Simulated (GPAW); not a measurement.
GaAs:

```
CELL_PARAMETERS angstrom
3.99359 0.00000 0.00000
-1.99680 3.45855 0.00000
0.00000 0.00000 6.58611
ATOMIC_POSITIONS crystal
As 0.66667 0.33333 0.87402
As 0.33333 0.66667 0.37402
Ga 0.66667 0.33333 0.49998
Ga 0.33333 0.66667 0.99998
```

Measurements of this composition are mostly on another form, of space group No. 216.

- Program: GPAW 26.7.0
- Task: relaxation of cell and atoms
- Functional: M06-L
- Dispersion: D4
- Potentials or basis: GPAW PAW data sets (gpaw-data 1.2.1)
- Cutoff: 600 eV
- Basis: pw
- k mesh: 6 × 6 × 3
- Occupations: fermi-dirac, width 0.05 eV
- Spin: no spin polarisation

At the start: pressure 3.2 GPa; volume 22.74 Å³/atom.

Where does the relaxation end?

Over 10 steps the energy falls by 9.6 meV/atom and the volume is 23.71 Å³/atom (+4.3 %); space group P6_3mc (No. 186, to 0.05 Å).

Step by step:
| step | energy change (eV) | largest force (eV/Å) | pressure (GPa) | volume (Å³) |
| --- | --- | --- | --- | --- |
| 1 | 0.0000 | 0.0517 | 3.23 | 90.97 |
| 2 | -0.0063 | 0.0394 | 2.94 | 91.28 |
| 3 | -0.0165 | 0.0185 | 2.38 | 91.88 |
| 4 | -0.0274 | 0.0054 | 1.64 | 92.73 |
| 5 | -0.0354 | 0.0242 | 0.79 | 93.75 |
| 6 | -0.0383 | 0.0287 | -0.07 | 94.85 |
| 7 | -0.0384 | 0.0271 | -0.07 | 94.85 |
| 8 | -0.0384 | 0.0241 | -0.06 | 94.85 |
| 9 | -0.0384 | 0.0198 | -0.06 | 94.84 |
| 10 | -0.0384 | 0.0145 | -0.05 | 94.84 |

Final structure:
```xyz
4
Lattice="4.0482 0.0000 0.0000 -2.0241 3.5059 0.0000 0.0000 0.0000 6.6820" Properties=species:S:1:pos:R:3 pbc="T T T"
As    2.0241    1.1686    5.8372
As    0.0000    2.3373    2.4962
Ga    2.0241    1.1686    3.3438
Ga    0.0000    2.3373    6.6848
```

Caveat: the real-space grid changes only in steps as the cell moves; the PAW data sets were made with another functional, which shifts forces and pressure a little.

Cost: the M06-L+D4 cell relaxation behind this (4 atoms in its input) took 24 min on one thread of Arm Neoverse V1. The host was shared with other jobs, which can slow a run.
